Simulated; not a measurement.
TaRu (Pm-3m): electronic heat capacity and spin susceptibility from the density of states

Method: DFT r2SCAN, scalar-relativistic, plane waves, PAW.

Cutoff 500 eV; k points 14×14×14 on the computed 2-atom cell (Γ-centred); Gaussian smearing, width 0.10 eV; no spin polarisation.

Relaxed cell: Pm-3m, a = 3.155 Å, b = 3.155 Å, c = 3.155 Å, α = 90.00°, β = 90.00°, γ = 90.00°, 2 atoms in the primitive cell. Whether it is the stable form of this composition wasn't checked.

The density of states at the Fermi level is 3.179 states/eV in the cell of 2 atoms (1 formula unit; both spins, tetrahedra on a 21×21×21 mesh).

Problem. What Sommerfeld coefficient and Pauli susceptibility does this give?

Solution. Per formula unit N(E_F) = 3.179 states/eV. γ = (π²/3) k_B² N(E_F) N_A = 2.357 mJ/(mol K²) per state/eV, so γ = 7.5 mJ/(mol K²), a mole of formula units. χ_P = μ_B² N(E_F) N_A = 3.23×10⁻⁵ emu/mol per state/eV gives 10.3×10⁻⁵ emu/mol. This is the bare band result: a measured γ of the same phase is as a rule larger by a factor 1 + λ from phonons and spin fluctuations, the spin part of χ is larger by the Stoner factor, and a measured χ also holds orbital and core terms. N(E_F) at one energy is sensitive to the mesh where the density of states has sharp peaks.

Spin-orbit coupling is left out, which matters for the bands of heavy elements.

A run of the r2SCAN single point behind this (2 atoms in its input) took 38 s of wall time on one thread of Arm Neoverse V2. Launch command: `dft run input.yaml --threads 1 --pin off --max-ram 2560MiB --backend cpu --events-out ev --progress --plain --runs-dir out`. The host was shared with other jobs. The program was a development build.
